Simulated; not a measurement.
Runs of the program on TiAu. The structure is cubic, space group Pm-3m (No. 221). Conventional cell: a = 3.254 Å, b = 3.254 Å, c = 3.254 Å, α = 90.00°, β = 90.00°, γ = 90.00°. Au (site symmetry m-3m) is surrounded by 8 Ti at 2.82 Å. Ti (site symmetry m-3m) is surrounded by 8 Au at 2.82 Å. Measurements of this composition are mostly on another form, of space group No. 51.

| task | level | spin | k mesh | cutoff (eV) | points for each segment of the path | mesh quality | gap on the mesh (eV) | pressure (GPa) |
| --- | --- | --- | --- | --- | --- | --- | --- | --- |
| band structure | r2SCAN | off | 8 × 8 × 8 | 500 | 14 | not flagged | none | -1.7 |
| projected density of states | PBE0 | off | 5 × 5 × 5 | 420 | - | coarse | none | -2.9 |
| band structure | r2SCAN | SOC, no magnetisation | 8 × 8 × 8 | 500 | 14 | not flagged | none | -2.6 |
| projected density of states | r2SCAN0 | off | 5 × 5 × 5 | 500 | - | coarse | none | (b) |
| projected density of states | PBEsol | off | 5 × 5 × 5 | 420 | - | coarse | none | (a) |

Alike in all rows: potentials or basis built-in PAW; cell as given; smearing fermi-dirac 0.05 eV.

Q: Estimate the missing entries.

A: (a) -5.1; (b) -4.6.

Caveats: some runs use coarse meshes; the PAW data sets come from PBE, with cores solved anew for the run's functional, which leaves a small shift of forces and pressure; the density of states is complete only up to the lowest level of the last band computed (some runs); the thresholds are loose for stress (some runs); spin-orbit coupling is left out, which moves the levels of the heavy elements (some runs).

A k mesh can miss the band edges, and rows without SOC leave out spin-orbit coupling on Au.

A gap of «none» marks a metal or a gap under the smearing width.

Cost: 5 timed runs behind this (inputs of 2 atoms) took 1.4 to 30 s of wall time each (median 18 s), on 2 threads of Arm Neoverse V1. Of these: r2SCAN band structure, 4.4 s; r2SCAN band structure with spin-orbit coupling, 30 s. Launch command: `dft run input.yaml --threads 2 --pin off --max-ram 5632MiB --backend cpu --events-out ev --progress --plain --runs-dir out`. The times give a sense of scale, and aren't a controlled comparison. The hosts were shared with other jobs. The program was a development build.
